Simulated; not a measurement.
## O on a S site in SnS

These are results of an electronic-structure code, DFT PBE, scalar-relativistic, plane waves, PAW, not measurements. (420 eV cutoff, 2×2×2 k-mesh, Gaussian smearing of 0.01 eV, collinear spin in charge +1, -1 alone)

Host crystal, relaxed:

```
Sn S
1.0
    11.44744    0.00000    0.00000
     0.00000    4.02226    0.00000
     0.00000    0.00000    4.45657
Sn S
4 4
Direct
  0.62153 0.25000 0.36950
  0.37847 0.75000 0.63050
  0.87847 0.75000 0.86950
  0.12153 0.25000 0.13050
  0.34985 0.25000 0.02261
  0.65015 0.75000 0.97739
  0.15015 0.75000 0.52261
  0.84985 0.25000 0.47739
```

Supercell of 32 atoms, rows in host cell vectors: 0 0 2; 0 2 -1; -1 0 0. Atoms relax at the host's cell from a start displaced at random by 0.05 Å near the defect, so other minima may exist. The cell is small, so energies carry finite-size errors of tenths of an eV. The host's Kohn–Sham gap is 0.93 eV. Atoms are taken from and returned to the elements' standard states. Charged cells are corrected for image charges with the computed static dielectric tensor (mean 29.9) and aligned with the host's potential at far atoms (alignment terms reach 0.22 eV). No band-filling term is added, and the Fermi level counts from the host's valence band top.

Starting moments were lost in some runs.

Defect: O on a S site at (0.350, 0.250, 0.023) of the host cell.

**Question.** What is the formation energy of the neutral defect?

**Answer.** -1.14 eV.

**Question.** Does the neutral defect carry a moment, and how do its surroundings relax?

**Answer.** The neutral run had no spin polarisation, so a moment wasn't tested. The nearest neighbours before are 1 Sn at 2.66 Å, 2 Sn at 2.68 Å; after relaxation the atoms near the site are 1 Sn at 2.19 Å, 2 Sn at 2.21 Å; the largest move is 0.58 Å.

**Question.** Charges +1, 0, -1 were computed. Which is stable where in the gap?

**Answer.** Among the charges computed the stable one is 0 at the valence band top and stays so across the gap. In charge +1, -1 the extra carrier would gain by moving to a band edge of the host, so it isn't bound in the gap. In charge +1, -1 the cell has partly filled bands: a level of the defect may be part filled, the carrier may sit in the host's bands, or levels may cross between the k points, so transitions that involve it are doubtful. Levels between neighbouring charges: (+1/0) -0.10 eV, (0/-1) 1.25 eV.

Cost: 7 of the runs behind this (inputs of 2 to 32 atoms) took 6.6 s to 7.1 min of wall time each (median 39 s), on 1 to 10 threads of various AMD EPYC, Arm Neoverse and Intel Xeon processors (where recorded). Among them: PBE single point, 17 s on 4 threads; PBE relaxation (3 runs), 2.1 to 7.1 min each on 4 threads. Launch command of the longest: `dft run input.yaml --threads 4 --pin off --max-ram 10240MiB --backend cpu --events-out ev --progress --plain --runs-dir out`. This isn't a like-for-like benchmark. Some machines were shared, so the times are rough. The program was a development build.
